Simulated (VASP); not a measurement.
Crystal: TiZn3.

```
CELL_PARAMETERS angstrom
3.98168 0.00000 0.00000
0.00000 3.98168 0.00000
0.00000 0.00000 3.98168
ATOMIC_POSITIONS crystal
Zn 0.50000 0.00000 0.50000
Zn 0.50000 0.50000 0.00000
Zn 0.00000 0.50000 0.50000
Ti 0.00000 0.00000 0.00000
```

The cell comes from a database or a generator and needn't be the stable form of this composition.

The cell isn't the ideal one: volume scaled by 1.08.

```yaml
Program: VASP 6.6.1
Task: relaxation of cell and atoms
Functional: r2SCAN
Dispersion: D3(BJ)
Potentials_or_basis: VASP PAW PBE potentials, release 64 (Zn, Ti_sv)
Cutoff: 600 eV
k_mesh: 7 × 7 × 7
Occupations: methfessel-paxton, width 0.2 eV
Spin: no spin polarisation
```

At the start: pressure -9.2 GPa; volume 15.78 Å³/atom.

Where does the relaxation end?

Over 5 steps the energy falls by 47.1 meV/atom and the volume is 14.30 Å³/atom (-9.4 %); space group Pm-3m (No. 221, to 0.05 Å).

The path:
| step | energy change (eV) | largest force (eV/Å) | pressure (GPa) | volume (Å³) |
| --- | --- | --- | --- | --- |
| 1 | 0.0000 | 0.0000 | -9.22 | 63.12 |
| 2 | -0.0339 | 0.0000 | -8.50 | 62.51 |
| 3 | -0.1809 | 0.0000 | 2.30 | 56.14 |
| 4 | -0.1883 | 0.0000 | -0.43 | 57.39 |
| 5 | -0.1886 | 0.0000 | -0.01 | 57.19 |

Final structure:
```
Zn Ti
1.0
     3.85278    0.00000    0.00000
     0.00000    3.85278    0.00000
     0.00000    0.00000    3.85278
Zn Ti
3 1
Direct
  0.50000 0.00000 0.50000
  0.50000 0.50000 0.00000
  0.00000 0.50000 0.50000
  0.00000 0.00000 0.00000
```

Caveat: the PAW data sets were made with another functional, which shifts forces and pressure a little; pairwise dispersion overbinds metals, which lowers pressure and volume.

Timing: the r2SCAN+D3(BJ) cell relaxation behind this (4 atoms in its input) took 5.7 min of wall time on one MPI rank of Intel Xeon 6975P-C (Granite Rapids). The host was shared with other jobs.
